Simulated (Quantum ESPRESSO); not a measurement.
TaAl3 under changes of volume

One of the cells (15.751 Å³/atom); the others are scaled copies at fixed shape and fractional positions:

```
Ta Al
1.0
    -1.92060    1.92060    4.27010
     1.92060   -1.92060    4.27010
     1.92060    1.92060   -4.27010
Ta Al
1 3
Direct
  0.50000 0.50000 0.00000
  0.25000 0.75000 0.50000
  0.75000 0.25000 0.50000
  0.00000 0.00000 0.00000
```

```yaml
Program: Quantum ESPRESSO 7.5
Functional: LDA
Potentials_or_basis: GBRV 1.5 LDA
Cutoff: 762 eV
Density_cutoff: 6095 eV
k_mesh: 10 × 10 × 10
Occupations: fermi-dirac, width 0.05 eV
Spin: no spin polarisation
```

| volume (Å³/atom) | energy over the lowest point (meV/atom) | pressure (GPa) |
| --- | --- | --- |
| 14.806 | 4.57 | 4.0 |
| 15.121 | 0.00 | 0.7 |
| 15.436 | 1.49 | -2.2 |
| 15.751 | 8.43 | -4.8 |
| 16.066 | ? | ? |
| 16.381 | 36.59 | -9.3 |
| 16.696 | 56.85 | -11.2 |

Q: What does the run at 16.066 Å³/atom give?

A: Energy over the lowest point 20.31 meV/atom; pressure -7.2 GPa.

Worked out: A Birch-Murnaghan fit of order 3 (a polynomial in V^(-2/3)) to the other rows has its minimum at 15.20 Å³/atom with B0 = V·E''(V) = 145 GPa and B' = 4.1 at fixed shape and positions, which overstates the stiffness. It gives 20.30 meV/atom at 16.066 Å³/atom, against the run's 20.31, and -dE/dV = -7.2 GPa, against -7.2.

Energies are extrapolated to zero smearing.

Run times: 7 timed runs behind this (LDA single point; inputs of 4 atoms) took 76 to 83 s of wall time each (median 79 s), on 2 MPI ranks of Arm Neoverse V1. Launch command: `OMP_NUM_THREADS=1 mpirun -n 2 pw.x -nk 2 -in pw.in > pw.out`. The hosts were shared, so the times are rough.
